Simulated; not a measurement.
# KTaO3: further runs on a relaxed guess

The task, for KTaO3: fit an equation of state.

Program: an electronic-structure code. Level of theory: DFT PBE, scalar-relativistic, plane waves, PAW. These are calculated values, not measurements.

2 further runs of the same task are left out: 1 that didn't finish, 1 set aside as unsound or not needed. Runs told in other sessions of the task aren't counted.

**What is known from experiment.**

Potassium tantalate is a framework of corner-sharing TaO₆ octahedra, with partly covalent Ta–O bonds and K⁺ in the cavities, and its cubic cell has a reported edge of 3.989 Å, a value quoted from earlier work [1]. The stiffness of this framework appears in the elastic constants from earlier Brillouin scattering: C₁₁ = 4.344 ± 0.049, C₁₂ = 1.027 ± 0.038 and C₄₄ = 0.990 ± 0.020, in 10¹¹ N/m² [2].

Against the oxygen cage, the polar transverse optic mode is soft. Inelastic neutron scattering on single crystals gives 2.6 meV near the zone centre at 10 K [3], and a squared frequency that saturates at about 6 meV² below 10 K [2], or about 2.4 meV. Zero-point motion and anharmonicity stiffen this mode, so a static harmonic calculation can place it too low or even make it unstable.

The same softness makes the permittivity large: about 4000 at 10 K in an oxygen-annealed ceramic made from powder with 2 mol% K excess [4], and about 5700 at low temperature for a (111) substrate under EuO [5]. The latter is derived from carrier density against gate voltage, in a parallel-plate approximation, and is higher than capacitance measurements on single crystals usually give (roughly 4000 to 4500). In the ceramics, larger grains are argued to raise the permittivity [4].

Calorimetry on crushed ceramics gives a specific heat rising from about 400 J/(K kg) at 300 K to about 500 J/(K kg) at 1000 K, within 10% [4].

Room-temperature photoluminescence of a pristine crystal peaks at 3.5 eV, assigned to near-band-edge emission [1]; this is an emission energy, not an absorption threshold.

Sources

[1] "Oxygen vacancy induced electronic structure modification of KTaO$_3$" (2020, arXiv:2005.13281)
[2] "Low energy phonon spectrum and its parameterization in pure KTaO3 under 80 K" (2000, arXiv:cond-mat/0009009)
[3] "The Broad Brillouin Doublet and CP of Ktao_3 : Second Sound vs. Two-Phonon Difference Scattering" (2000, arXiv:cond-mat/0009011)
[4] "Dense and single-phase KTaO$_{3}$ ceramics obtained by spark plasma sintering" (2023, arXiv:2308.14403)
[5] "Tunable superconductivity and its origin at KTaO3 interfaces" (2023, doi:10.1038/s41467-023-36309-2)

The runs below aren't set against these values.

## (1) The structure to begin with

Symmetry: Pm-3m, No. 221, cubic system. The conventional cell has a = 4.024 Å, b = 4.024 Å, c = 4.024 Å, α = 90.00°, β = 90.00°, γ = 90.00°. Around K (site symmetry m-3m) lie 12 O at 2.85 Å. Ta (site symmetry m-3m) is surrounded by 6 O at 2.01 Å. O (site symmetry 4/mmm) has 2 Ta at 2.01 Å and 4 K at 2.85 Å in its first shell of neighbours.

Coordinates:

```
CELL_PARAMETERS angstrom
4.02442 0.00000 0.00000
0.00000 4.02442 0.00000
0.00000 0.00000 4.02442
ATOMIC_POSITIONS crystal
K 0.00000 0.00000 0.00000
Ta 0.50000 0.50000 0.50000
O 0.50000 0.00000 0.50000
O 0.50000 0.50000 0.00000
O 0.00000 0.50000 0.50000
```

It is the end of an earlier relaxation with the same method, from a generated guess; it is a trial structure. At a tolerance of 0.02 Å it has space group Pm-3m (No. 221); it has 13.04 Å³/atom, an uncorrected energy of -2.66 eV/atom over the elements and, on its mesh, gap 2.16 eV.

## (2) Volume × 0.97

Contents of input.yaml:

```yaml
crystal:
  lattice:
    - [3.9837658679, 0.0, 0.0]
    - [0.0, 3.9837658679, 0.0]
    - [0.0, 0.0, 3.9837658679]
  atoms:
    - { symbol: K, position: [0.0, 0.0, 0.0] }
    - { symbol: Ta, position: [0.5, 0.5, 0.5] }
    - { symbol: O, position: [0.5, 0.0, 0.5] }
    - { symbol: O, position: [0.5, 0.5, 0.0] }
    - { symbol: O, position: [0.0, 0.5, 0.5] }
basis:
  ecutwfc: 420
kpoints:
  mp_grid: { grid: [8, 8, 8] }
hamiltonian:
  xc: pbe
scf:
  occupations: { method: gaussian, width: 0.02 }
output:
  forces: true
  stress: true
  eigenvalues: true
```

Run with:

```sh
> dft run input.yaml --threads 1 --pin off --max-ram 2560MiB --backend cpu --events-out ev --progress --plain --runs-dir out
```

Standard output, cut to the lines that bear on the results:

```text
Warning: RAYON_NUM_THREADS=1 ignored (pool sized by the plan → 1); use --threads N
[...]
Pseudopotentials: kind: paw
Pseudopotential: K, paw, valence charge 9, recommended cutoff 420 eV (normal), K.paw
Pseudopotential: Ta, paw, valence charge 13, recommended cutoff 420 eV (normal), Ta.paw
Pseudopotential: O, paw, valence charge 6, recommended cutoff 420 eV (normal), O.paw
Functional definition: PBE
[...]
Crystal: 5 atoms, lattice volume = 63.224 Å³
Basis set: ecut = 420 eV, 1237 PW (Γ), exchange–correlation on 54×54×54 points (8 copies of the dense FFT grid, shifted against one another)
Bands: 25, of which v1, the nominal top of the filled ones, is band 20 counted from 1 (19 counted from 0)
Symmetry: 48 space group operations
Space group: Pm-3m (ITA 221), of the structure as read, at distance tolerance 4.0e-5 Å
k-points: 35 of 512
[...]
SCF iter   1: F=—  HF=-13178.191549 eV  |F-HF|=—  |Δ(HF+E_count)|=         —  Δρ=1.04e-3  dr2=2.59e-4  ethr=1.77e-3  ⟨swp⟩=6.6  Hψ=4400  notcnv=0
[...]
SCF iter   6: F=-13178.193364 eV  HF=-13178.193364 eV  |F-HF|=1.11e-9  |Δ(HF+E_count)|=   1.18e-8  Δρ=1.78e-6  dr2=2.53e-9  ethr=1.41e-10  ⟨swp⟩=5.3  Hψ=3595  notcnv=0
[...]
SCF converged after 6 iterations
Free energy (F): -13178.193364 eV
[...]
E sigma→0 (E₀):  -13178.193364 eV
Fermi energy:    9.951288 eV
[...]
--- Forces (eV/Å), atoms counted from 1 ---
  atom   1  K     -0.00000000    -0.00000000    -0.00000000
  atom   2  Ta     0.00000000    -0.00000000     0.00000000
  atom   3  O      0.00000000    -0.00000000     0.00000000
  atom   4  O     -0.00000000     0.00000000    -0.00000000
  atom   5  O      0.00000000     0.00000000     0.00000000
[...]
--- Stress (GPa, compression-positive) ---
        6.136692      -0.000000       0.000000
       -0.000000       6.136692       0.000000
        0.000000       0.000000       6.136692
  P = ⅓ Tr σ = 6.1367 GPa (61.367 kbar)
--- Band table (eV; the first three rows and the last of 35) ---
  k-point 0: bands = ["-58.6314", "-25.1590", "-25.1590", "-25.1590", "-18.4675", "-8.7024", "-8.0101", "-8.0101", "-2.0174", "-2.0174", "-2.0174", "6.4338", "6.4338", "6.4338", "7.7800", "7.7800", "7.7800", "8.2269", "8.2269", "8.2269", "11.0666", "11.0666", "11.0666", "15.4999", "15.6956"]
[...]
```

Wall time 6.3 s (1 thread of Intel Xeon at 2.50GHz (Skylake/Cascade Lake), shared host); peak memory 0.37 GiB.

## (3) The cell scaled to 1.03 of its volume

input.yaml: that of step 2 with these lines changed.

```diff
@@ -2,5 +2,5 @@
   lattice:
-    - [3.9837658679, 0.0, 0.0]
-    - [0.0, 3.9837658679, 0.0]
-    - [0.0, 0.0, 3.9837658679]
+    - [4.0642676754, 0.0, 0.0]
+    - [0.0, 4.0642676754, 0.0]
+    - [0.0, 0.0, 4.0642676754]
   atoms:
```

Run with:

```sh
> dft run input.yaml --threads 1 --pin off --max-ram 2560MiB --backend cpu --events-out ev --progress --plain --runs-dir out
```

Standard output, cut to the lines that bear on the results:

```text
[...]
SCF converged after 6 iterations
Free energy (F): -13178.196935 eV
[...]
E sigma→0 (E₀):  -13178.196935 eV
Fermi energy:    9.075716 eV
[...]
--- Forces (eV/Å), atoms counted from 1 ---
  atom   1  K     -0.00000000     0.00000000     0.00000000
  atom   2  Ta     0.00000000    -0.00000000    -0.00000000
  atom   3  O      0.00000000    -0.00000000    -0.00000000
  atom   4  O      0.00000000    -0.00000000     0.00000000
  atom   5  O      0.00000000    -0.00000000    -0.00000000
[...]
--- Stress (GPa, compression-positive) ---
       -5.212056      -0.000000       0.000000
       -0.000000      -5.212056       0.000000
        0.000000       0.000000      -5.212056
  P = ⅓ Tr σ = -5.2121 GPa (-52.121 kbar)
--- Band table (eV; the first three rows and the last of 35) ---
  k-point 0: bands = ["-59.7935", "-26.2360", "-26.2360", "-26.2360", "-19.3298", "-9.2953", "-8.6224", "-8.6224", "-2.8649", "-2.8649", "-2.8649", "5.6049", "5.6049", "5.6049", "7.0621", "7.0621", "7.0621", "7.4003", "7.4003", "7.4003", "10.1215", "10.1215", "10.1215", "14.2070", "14.2070"]
[...]
```

It took 6.9 s on 1 thread of Intel Xeon at 2.50GHz (Skylake/Cascade Lake), shared host; peak memory 0.38 GiB.

## (4) Point at V/V0 = 0.94

input.yaml: that of step 3 with these lines changed.

```diff
@@ -2,5 +2,5 @@
   lattice:
-    - [4.0642676754, 0.0, 0.0]
-    - [0.0, 4.0642676754, 0.0]
-    - [0.0, 0.0, 4.0642676754]
+    - [3.9422652888, 0.0, 0.0]
+    - [0.0, 3.9422652888, 0.0]
+    - [0.0, 0.0, 3.9422652888]
   atoms:
```

Run with:

```sh
> dft run input.yaml --threads 1 --pin off --max-ram 2560MiB --backend cpu --events-out ev --progress --plain --runs-dir out
```

Standard output, cut to the lines that bear on the results:

```text
[...]
SCF converged after 6 iterations
Free energy (F): -13178.075518 eV
[...]
E sigma→0 (E₀):  -13178.075518 eV
Fermi energy:    10.426051 eV
[...]
--- Forces (eV/Å), atoms counted from 1 ---
  atom   1  K     -0.00000000     0.00000000    -0.00000000
  atom   2  Ta     0.00000000    -0.00000000     0.00000000
  atom   3  O     -0.00000000    -0.00000000    -0.00000000
  atom   4  O      0.00000000     0.00000000     0.00000000
  atom   5  O      0.00000000     0.00000000     0.00000000
[...]
--- Stress (GPa, compression-positive) ---
       13.368292      -0.000000       0.000000
       -0.000000      13.368292       0.000000
        0.000000      -0.000000      13.368292
  P = ⅓ Tr σ = 13.3683 GPa (133.683 kbar)
--- Band table (eV; the first three rows and the last of 35) ---
  k-point 0: bands = ["-57.9999", "-24.5781", "-24.5781", "-24.5781", "-18.0030", "-8.3744", "-7.6769", "-7.6769", "-1.5608", "-1.5608", "-1.5608", "6.8926", "6.8926", "6.8926", "8.1712", "8.1712", "8.1712", "8.6865", "8.6865", "8.6865", "11.5766", "11.5766", "11.5766", "16.1949", "16.5107"]
[...]
```

Run time: 5.8 s. Hardware: 1 thread of Intel Xeon at 2.50GHz (Skylake/Cascade Lake), shared host; peak memory 0.37 GiB.

## (5) The cell scaled to 1.06 of its volume

input.yaml: that of step 4 with these lines changed.

```diff
@@ -2,5 +2,5 @@
   lattice:
-    - [3.9422652888, 0.0, 0.0]
-    - [0.0, 3.9422652888, 0.0]
-    - [0.0, 0.0, 3.9422652888]
+    - [4.1033495698, 0.0, 0.0]
+    - [0.0, 4.1033495698, 0.0]
+    - [0.0, 0.0, 4.1033495698]
   atoms:
```

Run with:

```sh
> dft run input.yaml --threads 1 --pin off --max-ram 2560MiB --backend cpu --events-out ev --progress --plain --runs-dir out
```

Standard output, cut to the lines that bear on the results:

```text
Warning: RAYON_NUM_THREADS=1 ignored (pool sized by the plan → 1); use --threads N
[...]
Pseudopotentials: kind: paw
Pseudopotential: K, paw, valence charge 9, recommended cutoff 420 eV (normal), K.paw
Pseudopotential: Ta, paw, valence charge 13, recommended cutoff 420 eV (normal), Ta.paw
Pseudopotential: O, paw, valence charge 6, recommended cutoff 420 eV (normal), O.paw
Functional definition: PBE
[...]
Crystal: 5 atoms, lattice volume = 69.090 Å³
Basis set: ecut = 420 eV, 1357 PW (Γ), exchange–correlation on 60×60×60 points (8 copies of the dense FFT grid, shifted against one another)
Bands: 25, of which v1, the nominal top of the filled ones, is band 20 counted from 1 (19 counted from 0)
Symmetry: 48 space group operations
Space group: Pm-3m (ITA 221), of the structure as read, at distance tolerance 4.1e-5 Å
k-points: 35 of 512
[...]
SCF iter   1: F=—  HF=-13178.105213 eV  |F-HF|=—  |Δ(HF+E_count)|=         —  Δρ=1.10e-3  dr2=3.73e-4  ethr=1.77e-3  ⟨swp⟩=6.4  Hψ=4324  notcnv=0
[...]
SCF iter   6: F=-13178.105879 eV  HF=-13178.105879 eV  |F-HF|=3.20e-9  |Δ(HF+E_count)|=   6.70e-9  Δρ=2.27e-6  dr2=1.79e-9  ethr=2.50e-10  ⟨swp⟩=7.7  Hψ=3455  notcnv=0
[...]
SCF converged after 6 iterations
Free energy (F): -13178.105879 eV
[...]
E sigma→0 (E₀):  -13178.105879 eV
Fermi energy:    8.671824 eV
[...]
--- Forces (eV/Å), atoms counted from 1 ---
  atom   1  K     -0.00000000    -0.00000000     0.00000000
  atom   2  Ta     0.00000000    -0.00000000     0.00000000
  atom   3  O     -0.00000000    -0.00000000     0.00000000
  atom   4  O      0.00000000     0.00000000     0.00000000
  atom   5  O      0.00000000     0.00000000     0.00000000
[...]
--- Stress (GPa, compression-positive) ---
       -9.627940      -0.000000       0.000000
       -0.000000      -9.627940       0.000000
        0.000000       0.000000      -9.627940
  P = ⅓ Tr σ = -9.6279 GPa (-96.279 kbar)
--- Band table (eV; the first three rows and the last of 35) ---
[... band rows left out ...]
[...]
```

Wall time 7.2 s (1 thread of Intel Xeon at 2.50GHz (Skylake/Cascade Lake), shared host); peak memory 0.38 GiB.

## (6) Changing settings: mp_grid.grid [4, 4, 4], hubbard.sites [{species: Ta, l: d, u_eff: 3.0}], hubbard.double_counting fll

input.yaml: that of step 5 with these lines changed.

```diff
@@ -14,5 +14,6 @@
 kpoints:
-  mp_grid: { grid: [8, 8, 8] }
+  mp_grid: { grid: [4, 4, 4] }
 hamiltonian:
   xc: pbe
+  hubbard: { sites: [{ species: Ta, l: d, u_eff: 3.0 }], double_counting: fll }
 scf:
@@ -21,3 +22,3 @@
   forces: true
+  eigenvalues: true
   stress: true
-  eigenvalues: true
```

Run with:

```sh
> dft run input.yaml --threads 1 --pin off --max-ram 2560MiB --backend cpu --events-out ev --progress --plain --runs-dir out
```

Standard output:

```text
Warning: RAYON_NUM_THREADS=1 ignored (pool sized by the plan → 1); use --threads N
K: projections on atomic orbitals take those of the free atom [Ne] 3s2 3p6 4s1, of charge +0.00 (hamiltonian.pseudopotentials.projection_atoms); the dataset's partial waves leave at most 2.3e-7 of an orbital's norm unspanned inside its sphere
Ta: projections on atomic orbitals take those of the free atom [Kr 4d10 4f14] 5s2 5p6 5d3 6s2, of charge +0.00 (hamiltonian.pseudopotentials.projection_atoms); the dataset's partial waves leave at most 6.0e-5 of an orbital's norm unspanned inside its sphere
O: projections on atomic orbitals take those of the free atom [He] 2s2 2p4, of charge +0.00 (hamiltonian.pseudopotentials.projection_atoms); the dataset's partial waves leave at most 1.9e-8 of an orbital's norm unspanned inside its sphere
Engine: dft, x86_64-unknown-linux-gnu
Pseudopotentials: kind: paw
Pseudopotential: K, paw, valence charge 9, recommended cutoff 420 eV (normal), K.paw
Pseudopotential: Ta, paw, valence charge 13, recommended cutoff 420 eV (normal), Ta.paw
Pseudopotential: O, paw, valence charge 6, recommended cutoff 420 eV (normal), O.paw
Functional definition: PBE
  parameter kappa = 0.804
  parameter beta = 0.06672455060314922
  exchange = pbe_x(kappa = kappa, mu = beta*pi^2/3)
  correlation = pbe_c(beta = beta)
Crystal: 5 atoms, lattice volume = 69.090 Å³
Basis set: ecut = 420 eV, 1357 PW (Γ), exchange–correlation on 60×60×60 points (8 copies of the dense FFT grid, shifted against one another)
Bands: 25, of which v1, the nominal top of the filled ones, is band 20 counted from 1 (19 counted from 0)
Symmetry: 48 space group operations
Space group: Pm-3m (ITA 221), of the structure as read, at distance tolerance 4.1e-5 Å
k-points: 10 of 64
Non-local potential: K, projectors of the file, l = 0: 3, l = 1: 2, l = 2: 2
Non-local potential: Ta, projectors of the file, l = 0: 3, l = 1: 2, l = 2: 2, l = 3: 1
Non-local potential: O, projectors of the file, l = 0: 2, l = 1: 2, l = 2: 1
PAW form: soft (Blöchl's): semilocal exchange-correlation on the pseudo side does not see the compensation charge
PAW one-centre angular grid: K, 110 points (default); XC on 64 Gauss nodes
PAW one-centre angular grid: Ta, 590 points (default); XC on 64 Gauss nodes
PAW one-centre angular grid: O, 110 points (default); XC on 64 Gauss nodes
Initial density: superposition of atomic densities (chi_scale 0.1, normalization cell, long waves kept (reshape's long-wave potential 0.00 eV rms))
Initial wavefunctions: pseudopotential atomic-orbital guess
Functional: x = pbe(κ = 0.804, μ = 0.2195149727645171), c = pbe(β = 0.06672455060314922)
SCF iter   1: F=—  HF=-13175.825934 eV  |F-HF|=—  |Δ(HF+E_count)|=         —  Δρ=5.84e-2  dr2=2.80e0  ethr=3.10e-3  ⟨swp⟩=7.9  Hψ=1241  notcnv=0
preconditioner: auto → Resta (q_TF=auto, 2.491 Å⁻¹)  ε∞=4.3  [insulator: Δε(μ)=3.174 eV  Ē_g=13.510 eV  σ=0.020 eV  W_gap=1.00  n_scr=18 (ndim 8)  ℏωp=24.5 eV  f_vac=0.000  D(μ)=0.00/eV (n_scr^D=0)  ε∞_Penn≈4.3]
SCF iter   2: F=—  HF=-13175.186463 eV  |F-HF|=—  |Δ(HF+E_count)|=   6.39e-1  Δρ=3.29e-2  dr2=6.62e-1  ethr=3.10e-3  ⟨swp⟩=2.8  Hψ=525  notcnv=0  defer=10
SCF iter   3: F=—  HF=-13175.052556 eV  |F-HF|=—  |Δ(HF+E_count)|=   1.34e-1  Δρ=1.45e-2  dr2=1.54e-1  ethr=1.65e-3  ⟨swp⟩=2.6  Hψ=444  notcnv=0  defer=10
SCF iter   4: F=—  HF=-13175.029016 eV  |F-HF|=—  |Δ(HF+E_count)|=   2.35e-2  Δρ=4.59e-3  dr2=1.13e-2  ethr=3.85e-4  ⟨swp⟩=2.7  Hψ=444  notcnv=0  defer=10
SCF iter   5: F=—  HF=-13175.030567 eV  |F-HF|=—  |Δ(HF+E_count)|=   1.55e-3  Δρ=7.95e-4  dr2=5.26e-4  ethr=2.81e-5  ⟨swp⟩=2.6  Hψ=472  notcnv=0  defer=10
SCF iter   6: F=—  HF=-13175.030738 eV  |F-HF|=—  |Δ(HF+E_count)|=   1.71e-4  Δρ=1.56e-4  dr2=1.18e-5  ethr=1.32e-6  ⟨swp⟩=2.0  Hψ=399  notcnv=0  defer=10
SCF iter   7: F=—  HF=-13175.030751 eV  |F-HF|=—  |Δ(HF+E_count)|=   1.23e-5  Δρ=3.25e-5  dr2=9.03e-7  ethr=2.95e-8  ⟨swp⟩=2.5  Hψ=418  notcnv=0  defer=9
SCF iter   8: F=-13175.030751 eV  HF=-13175.030751 eV  |F-HF|=2.37e-8  |Δ(HF+E_count)|=   5.45e-7  Δρ=6.12e-6  dr2=2.95e-8  ethr=2.50e-10  ⟨swp⟩=11.7  Hψ=1244  notcnv=0
SCF 1 converged in 8 iterations: F = -13175.030751 eV  dr2 = 2.95e-8
SCF converged after 8 iterations
Free energy (F): -13175.030751 eV
Harris-Foulkes:  -13175.030751 eV  (|F-HF|=2.37e-8)
Internal energy: -13175.030751 eV  (E = F + TS)
E sigma→0 (E₀):  -13175.030751 eV
Fermi energy:    8.988578 eV
--- Per-component energies (eV) ---
  E_band       = -296.606980
  E_kinetic    = 1137.063341
  E_local      = -2325.561100  (includes V_loc(G=0)·N_el)
  E_nonlocal   = 168.488415
  E_hartree    = 809.299428
  E_xc         = -573.753010
  E_vxc        = -649.688388  (∫ρ·V_xc dr)
  E_hubbard    = 3.002978  (on-site DFT+U / exact-exchange correction)
  E_vhub       = 1.812905  (the Hubbard potential's part of the band-sum identity)
  E_paw        = -9651.345631  (= ΣΔE_a)
  E_vpaw       = -247.325370  (= ΣTr[D̂ρ^β])
  E_aug_tail   = 0.007654  (compensation charges beyond the density's cutoff)
  E_ewald      = -2742.232824
  E_smearing   = -0.000000  (= −TS)
  E_closure    = -0.000000  (closes the sum)
  Σ components = -13175.030751   (vs F -13175.030751, Δ=0.00e0)
--- Forces (eV/Å), atoms counted from 1 ---
  atom   1  K     -0.00000000     0.00000000    -0.00000000
  atom   2  Ta     0.00000000     0.00000000     0.00000000
  atom   3  O      0.00000000    -0.00000000    -0.00000000
  atom   4  O      0.00000000    -0.00000000     0.00000000
  atom   5  O      0.00000000    -0.00000000    -0.00000000
  max |Σ_I F_I| component: 9.07e-29 eV/Å
--- Stress (GPa, compression-positive) ---
       -8.968559       0.000000       0.000000
       -0.000000      -8.968559       0.000000
        0.000000       0.000000      -8.968559
  P = ⅓ Tr σ = -8.9686 GPa (-89.686 kbar)
--- Band table (eV; the first three rows and the last of 10) ---
  k-point 0: bands = ["-60.8157", "-27.1758", "-27.1758", "-27.1758", "-19.6650", "-9.4592", "-8.6818", "-8.6818", "-3.1945", "-3.1945", "-3.1945", "5.2956", "5.2956", "5.2956", "6.8712", "6.8712", "6.8712", "7.1442", "7.1442", "7.1442", "10.1631", "10.1631", "10.1631", "13.6246", "13.6246"]
  k-point 1: bands = ["-60.8154", "-27.2024", "-27.1747", "-27.1747", "-19.6567", "-9.3393", "-8.6743", "-8.4564", "-3.1769", "-3.1769", "-3.1459", "3.9671", "5.3104", "5.3104", "6.2288", "6.2288", "6.2493", "6.6704", "7.0141", "7.0141", "10.2203", "11.3724", "11.3724", "13.6417", "14.3422"]
  k-point 2: bands = ["-60.8143", "-27.2294", "-27.1736", "-27.1736", "-19.6483", "-9.2852", "-8.6667", "-8.1190", "-3.1593", "-3.1593", "-3.0967", "2.6355", "5.4439", "5.4439", "5.6081", "5.6081", "5.8273", "6.4845", "6.9549", "6.9549", "10.2795", "12.4880", "12.4880", "13.6579", "15.1271"]
  k-point 9: bands = ["-60.8151", "-27.2245", "-27.2245", "-27.2245", "-19.6278", "-8.0968", "-8.0968", "-8.0968", "-3.3567", "-3.3567", "-3.3567", "2.3286", "2.8113", "2.8113", "4.3210", "4.3210", "4.3210", "7.8141", "7.8141", "7.8141", "13.6495", "13.6495", "13.6495", "16.3584", "16.3584"]
Occupation matrices written to <dir>
```

Run time: 6.3 s. Hardware: 1 thread of Intel Xeon at 2.50GHz (Skylake/Cascade Lake), shared host; peak memory 0.35 GiB.

| run | ending | energy change | pressure (GPa) | gap (eV) | force (eV/Å) | cycles | time |
| --- | --- | --- | --- | --- | --- | --- | --- |
| step 5 | converged | 0 | -9.6 | 2.02 | 0.00 | 6 | 7.2 s |
| variant | converged | +615.0 meV/atom (Hubbard term changed: no physical gain or loss) | -9.0 | 2.35 | 0.00 | 8 | 6.3 s |

Changing the k-point mesh, Hubbard U and double counting of the Hubbard term moves the energy by +615.0 meV/atom, and the pressure goes from -9.6 to -9.0 GPa and the gap on the mesh goes from 2.02 to 2.35 eV. The U term adds an energy of its own, so the shift says nothing about which run is better. A gap read on a mesh depends on which points the mesh holds, and a coarse mesh shifts the density too.

(Part 1 of 2 ends here.)
